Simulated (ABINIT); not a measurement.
# CSO (R3m) in ABINIT: reference runs

Aim: a first look at CSO with PBE, on the cell as given and on a disturbed one.

Program: ABINIT 10.8.3 (patched build). These are calculated values, not measurements. Logs are shortened: lines on timing, memory, paths and dates and some standing lists are left out, and cuts for length are marked. The log counts tension as positive stress, the text compression.

## Step 1: The structure

It takes space group R3m (No. 160, trigonal). Conventional cell: a = 6.588 Å, b = 6.588 Å, c = 6.071 Å, α = 90.00°, β = 90.00°, γ = 120.00°. Around S (site symmetry 3m) lie 1 C at 1.56 Å. O (site symmetry 3m) has 1 C at 1.18 Å as nearest neighbours. Around C (site symmetry 3m) lie 1 O at 1.18 Å.

The cell comes from a database or a generator and needn't be the stable form of this composition.

## Step 2: Single point, PBE

Contents of run.abi:

```
pp_dirpath "./"
pseudos "S.GGA_PBE-JTH.xml, O.GGA_PBE-JTH.xml, C.GGA_PBE-JTH.xml"

structure "poscar:POSCAR"
natom 3

ecut 23.0
pawecutdg 45.0
pawovlp -1

kptopt 1
ngkpt 7 7 7
nshiftk 1
shiftk 0.0 0.0 0.0

ixc 11

nband 12
occopt 3
tsmear 0.05 eV

nstep 100
tolvrs 1.0e-9

iomode 3
prtwf 0
prtden 0
prteig 0
prtebands 0
enunit 1
```

Contents of POSCAR:

```
CSO
1.0
    3.2939890256      1.9017854506      2.0235195782
   -3.2939890256      1.9017854506      2.0235195782
    0.0000000000     -3.8035709013      2.0235195782
S O C
1 1 1
Direct
    0.5410040000      0.5410040000      0.5410040000  S
    0.9914930000      0.9914930000      0.9914930000  O
    0.7977030000      0.7977030000      0.7977030000  C
```

Potentials or basis: JTH PAW PBE v2.0.

On the command line:

```
> abinit run.abi > log 2>&1
```

run.abo:

```text
.Version 10.8.3 of ABINIT
 Symmetries : space group R3 m (#160); Bravais hR (rhombohedral)
================================================================================
 Values of the parameters that define the memory need of the present run
     intxc =       0    ionmov =       0      iscf =      17    lmnmax =       8
     lnmax =       4     mgfft =      36  mpssoang =       2    mqgrid =    3001
     natom =       3  nloc_mem =       2    nspden =       1   nspinor =       1
    nsppol =       1      nsym =       6    n1xccc =       1    ntypat =       3
    occopt =       3   xclevel =       2
       mpw =        2723          nfft =       46656          nkpt =          44
 PAW method is used; the additional fine FFT grid is defined by:
   mgfftf=        50    nfftf =    125000
================================================================================
================================================================================

--------------------------------------------------------------------------------
------------- Echo of variables that govern the present computation ------------
--------------------------------------------------------------------------------
 -outvars: echo values of preprocessed input variables --------
            acell      1.0000000000E+00  1.0000000000E+00  1.0000000000E+00 Bohr
              amu      3.20660000E+01  1.59994000E+01  1.20110000E+01
             ecut      2.30000000E+01 Hartree
           enunit           1
              ixc          11
         kptrlatt        7    0    0      0    7    0      0    0    7
          kptrlen      5.69910625E+01
            natom           3
            nband          12
            ngfft          36      36      36
          ngfftdg          50      50      50
             nkpt          44
            nstep         100
             nsym           6
           ntypat           3
           occopt           3
        pawecutdg      4.50000000E+01 Hartree
          pawovlp     -1.0000000000E+00
         pawxcdev           0
           prtden           0
        prtebands           0
           prteig           0
            prtwf           0
            rprim      6.2247371201E+00  3.5938536519E+00  3.8238978132E+00
                      -6.2247371201E+00  3.5938536519E+00  3.8238978132E+00
                       0.0000000000E+00 -7.1877073039E+00  3.8238978132E+00
          spgroup         160
           tolvrs      1.00000000E-09
           tsmear      1.83746611E-03 Hartree
            typat      1  2  3
           useylm           1
           xangst     -7.1305947445E-17 -5.4100597526E-11  3.2841965577E+00
                       6.1499139718E-17 -9.9149541113E-11  6.0189164914E+00
                       1.6834535634E-16 -7.9769947503E-11  4.8425029143E+00
            xcart     -1.3474871182E-16 -1.0223531257E-10  6.2062320376E+00
                       1.1621653105E-16 -1.8736547821E-10  1.1374103744E+01
                       3.1812661805E-16 -1.5074335386E-10  9.1510042719E+00
             xred      5.4100400000E-01  5.4100400000E-01  5.4100400000E-01
                       9.9149300000E-01  9.9149300000E-01  9.9149300000E-01
                       7.9770300000E-01  7.9770300000E-01  7.9770300000E-01
            znucl       16.00000    8.00000    6.00000

================================================================================

 chkinp: Checking input parameters for consistency.

================================================================================
== DATASET  1 ==================================================================

--- !DatasetInfo
iteration_state: {dtset: 1, }
dimensions: {natom: 3, nkpt: 44, mband: 12, nsppol: 1, nspinor: 1, nspden: 1, mpw: 2723, }
cutoff_energies: {ecut:  23.0, pawecutdg:  45.0, }
electrons: {nelect:   1.60000000E+01, charge:   0.00000000E+00, occopt:   3.00000000E+00, tsmear:   1.83746611E-03, }
meta: {optdriver: 0, ionmov: 0, optcell: 0, iscf: 17, paral_kgb: 0, }
...

 Exchange-correlation functional for the present dataset will be:
  GGA: Perdew-Burke-Ernzerhof functional - ixc=11
  J.P.Perdew, K.Burke, M.Ernzerhof, PRL 77, 3865 (1996)

 Real(R)+Recip(G) space primitive vectors, cartesian coordinates (Bohr,Bohr^-1):
 R(1)=  6.2247371  3.5938537  3.8238978  G(1)=  0.0803247  0.0463755  0.0871711
 R(2)= -6.2247371  3.5938537  3.8238978  G(2)= -0.0803247  0.0463755  0.0871711
 R(3)=  0.0000000 -7.1877073  3.8238978  G(3)=  0.0000000 -0.0927509  0.0871711
 Unit cell volume ucvol=  5.1326179E+02 bohr^3
 Angles (23,13,12)=  9.97359550E+01  9.97359550E+01  9.97359550E+01 degrees

 Coarse grid specifications (used for wave-functions):

 getcut: wavevector=  0.0000  0.0000  0.0000  ngfft=  36  36  36
         ecut(hartree)=     23.000   => boxcut(ratio)=   2.04818

 Fine grid specifications (used for densities):

 getcut: wavevector=  0.0000  0.0000  0.0000  ngfft=  50  50  50
         ecut(hartree)=     45.000   => boxcut(ratio)=   2.03393

--- Pseudopotential description ------------------------------------------------
- pspini: atom type   1  psp file is ./S.GGA_PBE-JTH.xml
 Pseudopotential format is: paw10
 basis_size (lnmax)=  4 (lmn_size=  8), orbitals=   0   0   1   1
 Spheres core radius: rc_sph= 1.90380259
 Shapefunction is SIN type: shapef(r)=[sin(pi*r/rshp)/(pi*r/rshp)]**2
 Radius for shape functions =  1.40128485
 Compensation charge density is not taken into account in XC energy/potential

- pspini: atom type   2  psp file is ./O.GGA_PBE-JTH.xml
 Pseudopotential format is: paw10
 basis_size (lnmax)=  4 (lmn_size=  8), orbitals=   0   0   1   1
 Spheres core radius: rc_sph= 1.41465230
 Shapefunction is SIN type: shapef(r)=[sin(pi*r/rshp)/(pi*r/rshp)]**2
 Radius for shape functions =  1.20231231
 Compensation charge density is not taken into account in XC energy/potential

- pspini: atom type   3  psp file is ./C.GGA_PBE-JTH.xml
 Pseudopotential format is: paw10
 basis_size (lnmax)=  4 (lmn_size=  8), orbitals=   0   0   1   1
 Spheres core radius: rc_sph= 1.50736703
 Shapefunction is SIN type: shapef(r)=[sin(pi*r/rshp)/(pi*r/rshp)]**2
 Radius for shape functions =  1.30052589
 Compensation charge density is not taken into account in XC energy/potential

   1.95216001E+02                                ecore*ucvol(ha*bohr**3)
--------------------------------------------------------------------------------

[... 7 lines left out ...]

     iter   Etot(hartree)      deltaE(h)  residm     nres2
 ETOT  1  -32.223821578516    -3.222E+01 3.731E-02 1.569E+01
 ETOT  2  -32.216606604230     7.215E-03 2.060E-03 9.116E+00
 ETOT  3  -32.202402036701     1.420E-02 1.398E-03 4.253E-01
 ETOT  4  -32.202417602935    -1.557E-05 1.764E-04 7.239E-02
 ETOT  5  -32.202327331752     9.027E-05 1.770E-05 1.070E-02
 ETOT  6  -32.202363164162    -3.583E-05 3.546E-05 4.682E-04
 ETOT  7  -32.202364560669    -1.397E-06 4.627E-06 1.268E-04
 ETOT  8  -32.202365220574    -6.599E-07 1.185E-05 1.246E-05
 ETOT  9  -32.202365260565    -3.999E-08 1.559E-06 1.926E-06
 ETOT 10  -32.202365265387    -4.822E-09 4.248E-06 1.619E-07
 ETOT 11  -32.202365265969    -5.818E-10 5.549E-07 1.150E-08
 ETOT 12  -32.202365266115    -1.467E-10 1.561E-06 2.913E-09
 ETOT 13  -32.202365266143    -2.714E-11 2.020E-07 1.815E-10

 At SCF step   13       nres2   =  1.82E-10 < tolvrs=  1.00E-09 =>converged.

 Cartesian components of stress tensor (hartree/bohr^3)
  sigma(1 1)= -1.54239884E-05  sigma(3 2)=  1.19529946E-14
  sigma(2 2)= -1.54239884E-05  sigma(3 1)=  0.00000000E+00
  sigma(3 3)=  2.00521655E-05  sigma(2 1)=  0.00000000E+00

--- !ResultsGS
iteration_state: {dtset: 1, }
comment   : Summary of ground state results
lattice_vectors:
- [  6.2247371,   3.5938537,   3.8238978, ]
- [ -6.2247371,   3.5938537,   3.8238978, ]
- [  0.0000000,  -7.1877073,   3.8238978, ]
lattice_lengths: [   8.14158,    8.14158,    8.14158, ]
lattice_angles: [ 99.736,  99.736,  99.736, ] # degrees, (23, 13, 12)
lattice_volume:   5.1326179E+02
convergence: {deltae: -2.714E-11, res2:  1.815E-10, residm:  2.020E-07, diffor: null, }
etotal    :  -3.22023653E+01
entropy   :   0.00000000E+00
fermie    :   1.20290681E-02
cartesian_stress_tensor: # hartree/bohr^3
- [ -1.54239884E-05,   0.00000000E+00,   0.00000000E+00, ]
- [  0.00000000E+00,  -1.54239884E-05,   1.19529946E-14, ]
- [  0.00000000E+00,   1.19529946E-14,   2.00521655E-05, ]
pressure_GPa:   1.0587E-01
xred      :
- [  5.4100E-01,   5.4100E-01,   5.4100E-01,  S]
- [  9.9149E-01,   9.9149E-01,   9.9149E-01,  O]
- [  7.9770E-01,   7.9770E-01,   7.9770E-01,  C]
cartesian_forces: # hartree/bohr
- [  2.42930526E-19,   1.90439312E-19,  -1.32920165E-03, ]
- [ -4.26690969E-19,  -2.82013718E-19,  -9.19936336E-03, ]
- [  1.83760443E-19,   9.15744053E-20,   1.05285650E-02, ]
force_length_stats: {min:   1.32920165E-03, max:   1.05285650E-02, mean:   7.01904334E-03, }
...

 Integrated electronic density in atomic spheres:
 ------------------------------------------------
 Atom  Sphere_radius  Integrated_density
    1        1.90380          3.68072645
    2        1.41465          4.67197955
    3        1.50737          2.79122164

================================================================================

 ----iterations are completed or convergence reached----

 Mean square residual over all n,k,spin=   43.962E-11; max=  20.204E-08
 reduced coordinates (array xred) for    3 atoms
       0.541004000000      0.541004000000      0.541004000000
       0.991493000000      0.991493000000      0.991493000000
       0.797703000000      0.797703000000      0.797703000000
 rms dE/dt=  3.1011E-02; max dE/dt=  3.5728E-02; dE/dt below (all hartree)
    1       0.005633523120      0.005633523120      0.005633523120
    2       0.035728217276      0.035728217276      0.035728217276
    3      -0.039709364898     -0.039709364898     -0.039709364898

 cartesian coordinates (angstrom) at end:
    1     -0.00000000000000    -0.00000000005410     3.28419655765354
    2      0.00000000000000    -0.00000000009915     6.01891649144476
    3      0.00000000000000    -0.00000000007977     4.84250291426662

 cartesian forces (hartree/bohr) at end:
    1      0.00000000000000     0.00000000000000    -0.00132920165118
    2     -0.00000000000000    -0.00000000000000    -0.00919936336212
    3      0.00000000000000     0.00000000000000     0.01052856501330
 frms,max,avg= 4.6814735E-03 1.0528565E-02   0.000E+00  0.000E+00 -1.440E-04 h/b

 cartesian forces (eV/Angstrom) at end:
    1      0.00000000000000     0.00000000000000    -0.06835029704275
    2     -0.00000000000000    -0.00000000000000    -0.47305028386719
    3      0.00000000000000     0.00000000000000     0.54140058090993
 frms,max,avg= 2.4073104E-01 5.4140058E-01   0.000E+00  0.000E+00 -7.407E-03 e/A
 length scales=  1.000000000000  1.000000000000  1.000000000000 bohr
              =  0.529177210544  0.529177210544  0.529177210544 angstroms
 Fermi (or HOMO) energy (eV) =   0.32733   Average Vxc (eV)=  -6.80151
 Eigenvalues (   eV  ) for nkpt=  44  k points:
 kpt#   1, nband= 12, wtk=  0.00292, kpt=  0.0000  0.0000  0.0000 (reduced coord)
 -23.54379  -15.73894   -8.77136   -6.48408   -6.48408   -6.40026   -2.50196   -2.50196
   2.56300    2.56300    3.24707    6.16667
 prteigrs : prtvol=0 or 1, do not print more k-points.

--- !EnergyTerms
iteration_state     : {dtset: 1, }
comment             : Components of total free energy in Hartree
kinetic             :  1.51977980381876E+01
hartree             :  1.31410003227365E+01
xc                  : -8.66822026216920E+00
Ewald energy        : -1.59862173059745E+01
psp_core            :  3.80343922210934E-01
local_psp           : -4.03172790403432E+01
PAW spherical_terms :  4.05020707635539E+00
internal            : -3.22023672489964E+01
'-kT*entropy'       :  1.25294605474895E-15
total_energy        : -3.22023672489964E+01
total_energy_eV     : -8.76271053247370E+02
...

--- !EnergyTermsDC
iteration_state     : {dtset: 1, }
comment             : '"Double-counting" decomposition of free energy'
band_energy         : -5.36937140698321E+00
Ewald energy        : -1.59862173059745E+01
psp_core            :  3.80343922210934E-01
xc_dc               : -1.21436567226878E+01
PAW spherical_terms :  9.16536247292039E-01
internal            : -3.22023652661425E+01
'-kT*entropy'       :  1.25294605474895E-15
total_energy_dc     : -3.22023652661425E+01
total_energy_dc_eV  : -8.76270999291167E+02
...

--- !EnergyTermsWithPAWCore
iteration_state     : {dtset: 1, }
comment             : 'Components of total free energy, including PAW core contributions'
Total energy        : -5.12544043905817E+02
Total energy DC     : -5.12544041922963E+02
Total energy (eV)   : -1.39470339467982E+04
Total energy DC (eV): -1.39470338928420E+04
...

 Cartesian components of stress tensor (hartree/bohr^3)
  sigma(1 1)= -1.54239884E-05  sigma(3 2)=  1.19529946E-14
  sigma(2 2)= -1.54239884E-05  sigma(3 1)=  0.00000000E+00
  sigma(3 3)=  2.00521655E-05  sigma(2 1)=  0.00000000E+00

-Cartesian components of stress tensor (GPa)         [Pressure=  1.0587E-01 GPa]
- sigma(1 1)= -4.53789407E-01  sigma(3 2)=  3.51669242E-10
- sigma(2 2)= -4.53789407E-01  sigma(3 1)=  0.00000000E+00
- sigma(3 3)=  5.89955078E-01  sigma(2 1)=  0.00000000E+00

== END DATASET(S) ==============================================================
================================================================================

 -outvars: echo values of variables after computation  --------
            acell      1.0000000000E+00  1.0000000000E+00  1.0000000000E+00 Bohr
           etotal     -3.2202365266E+01
            fcart      2.4293052601E-19  1.9043931242E-19 -1.3292016512E-03
                      -4.2669096886E-19 -2.8201371775E-19 -9.1993633621E-03
                       1.8376044286E-19  9.1574405329E-20  1.0528565013E-02
            rprim      6.2247371201E+00  3.5938536519E+00  3.8238978132E+00
                      -6.2247371201E+00  3.5938536519E+00  3.8238978132E+00
                       0.0000000000E+00 -7.1877073039E+00  3.8238978132E+00
           strten     -1.5423988435E-05 -1.5423988431E-05  2.0052165516E-05
                       1.1952994594E-14  0.0000000000E+00  0.0000000000E+00
           xangst     -7.1305947445E-17 -5.4100597526E-11  3.2841965577E+00
                       6.1499139718E-17 -9.9149541113E-11  6.0189164914E+00
                       1.6834535634E-16 -7.9769947503E-11  4.8425029143E+00
             xred      5.4100400000E-01  5.4100400000E-01  5.4100400000E-01
                       9.9149300000E-01  9.9149300000E-01  9.9149300000E-01
                       7.9770300000E-01  7.9770300000E-01  7.9770300000E-01
 Calculation completed.
```

Wall time 20 s (1 thread of AMD EPYC 9R45 (Zen 5), shared host); peak memory 0.14 GiB.

Results:

- Free energy: -876.2710 eV
- Pressure: 0.1 GPa
- Largest force: 0.541 eV/Å
- Band gap on the k mesh: 4.89 eV, indirect (least direct gap 5.02 eV)

Forces in eV/Å, atoms in the order of the input:
```
S    0.000  0.000 -0.068
O    0.000  0.000 -0.473
C    0.000  0.000  0.541
```

Caveat: the atomic spheres overlap; an odd mesh through Γ misses points on the zone boundary, where band edges often lie. PBE gaps usually lie below the measured ones, often by a third to a half.

## Step 3: Single point, PBE (atoms moved at random, drawn with an rms of 0.05 Å)

Edit run.abi of step 2 so:

```diff
@@ -3,4 +3,18 @@
 
-structure "poscar:POSCAR"
+acell 3*1.0
+rprim
+     6.2247371159     3.5938536494     3.8238978106
+    -6.2247371159     3.5938536494     3.8238978106
+     0.0000000000    -7.1877072991     3.8238978106
+ntypat 3
+znucl 16 8 6
 natom 3
+typat 1 2 3
+xcart
+    -0.0287458360     0.0055920362     6.1862674629
+    -0.0605791416    -0.0333653375    11.4110693560
+    -0.0233987868     0.0674171005     9.2054145076
+chkprim 0
+chksymtnons 0
+tolsym 1.0e-6
 
@@ -29,2 +43 @@
 prtebands 0
-enunit 1
```

Potentials or basis: JTH PAW PBE v2.0.

On the command line:

```
> abinit run.abi > log 2>&1
```

run.abo:

```text
.Version 10.8.3 of ABINIT
 Symmetries : space group P1 (#  1); Bravais aP (primitive triclinic)
================================================================================
 Values of the parameters that define the memory need of the present run
     intxc =       0    ionmov =       0      iscf =      17    lmnmax =       8
     lnmax =       4     mgfft =      36  mpssoang =       2    mqgrid =    3001
     natom =       3  nloc_mem =       2    nspden =       1   nspinor =       1
    nsppol =       1      nsym =       1    n1xccc =       1    ntypat =       3
    occopt =       3   xclevel =       2
       mpw =        2723          nfft =       46656          nkpt =         172
 PAW method is used; the additional fine FFT grid is defined by:
   mgfftf=        50    nfftf =    125000
================================================================================
================================================================================

--------------------------------------------------------------------------------
------------- Echo of variables that govern the present computation ------------
--------------------------------------------------------------------------------
 -outvars: echo values of preprocessed input variables --------
            acell      1.0000000000E+00  1.0000000000E+00  1.0000000000E+00 Bohr
              amu      3.20660000E+01  1.59994000E+01  1.20110000E+01
          chkprim           0
      chksymtnons           0
             ecut      2.30000000E+01 Hartree
                       outvar_i_n : Printing only first  50 k-points.
              ixc          11
[... 242 lines left out ...]
...

--- !EnergyTermsWithPAWCore
iteration_state     : {dtset: 1, }
comment             : 'Components of total free energy, including PAW core contributions'
Total energy        : -5.12542698556989E+02
Total energy DC     : -5.12542697117090E+02
Total energy (eV)   : -1.39469973379916E+04
Total energy DC (eV): -1.39469972988100E+04
...

 Cartesian components of stress tensor (hartree/bohr^3)
  sigma(1 1)= -1.61872905E-05  sigma(3 2)=  3.52715891E-06
  sigma(2 2)= -1.48677872E-05  sigma(3 1)=  1.51317377E-07
  sigma(3 3)=  1.57023284E-04  sigma(2 1)=  3.51296062E-07

-Cartesian components of stress tensor (GPa)         [Pressure= -1.2354E+00 GPa]
- sigma(1 1)= -4.76246528E-01  sigma(3 2)=  1.03772598E-01
- sigma(2 2)= -4.37425400E-01  sigma(3 1)=  4.45191092E-03
- sigma(3 3)=  4.61978452E+00  sigma(2 1)=  1.03354870E-02

== END DATASET(S) ==============================================================
================================================================================

 -outvars: echo values of variables after computation  --------
            acell      1.0000000000E+00  1.0000000000E+00  1.0000000000E+00 Bohr
           etotal     -3.2201020460E+01
            fcart      7.2301593222E-04  3.4151890297E-03  2.9337008116E-02
                       1.2438063253E-03  3.8395631569E-03  5.6079180361E-04
                      -1.9668222575E-03 -7.2547521867E-03 -2.9897799920E-02
            rprim      6.2247371159E+00  3.5938536494E+00  3.8238978106E+00
                      -6.2247371159E+00  3.5938536494E+00  3.8238978106E+00
                       0.0000000000E+00 -7.1877072991E+00  3.8238978106E+00
           strten     -1.6187290462E-05 -1.4867787152E-05  1.5702328425E-04
                       3.5271589053E-06  1.5131737658E-07  3.5129606171E-07
           xangst     -1.5211641309E-02  2.9591781176E-03  3.2736317597E+00
                      -3.2057101169E-02 -1.7656176227E-02  6.0384778511E+00
                      -1.2382104729E-02  3.5675593186E-02  4.8712955710E+00
             xred      5.3721400000E-01  5.4183200000E-01  5.3874499999E-01
                       9.8830200001E-01  9.9803400001E-01  9.9781000000E-01
                       8.0369300001E-01  8.0745200001E-01  7.9619299999E-01
 Calculation completed.
```

It took 73 s on 1 thread of AMD EPYC 9R45 (Zen 5), shared host; peak memory 0.25 GiB.

What came out:

```yaml
Free_energy: -876.2344 eV
Pressure: -1.2 GPa
Largest_force: 1.585 eV/Å
Band_gap_on_the_k_mesh: 4.65 eV, indirect (least direct gap 4.78 eV)
```

Forces in eV/Å, atoms in the order of the input:
```
S    0.037  0.176  1.509
O    0.064  0.197  0.029
C   -0.101 -0.373 -1.537
```

Caveat: the atomic spheres overlap; an odd mesh through Γ misses points on the zone boundary, where band edges often lie.
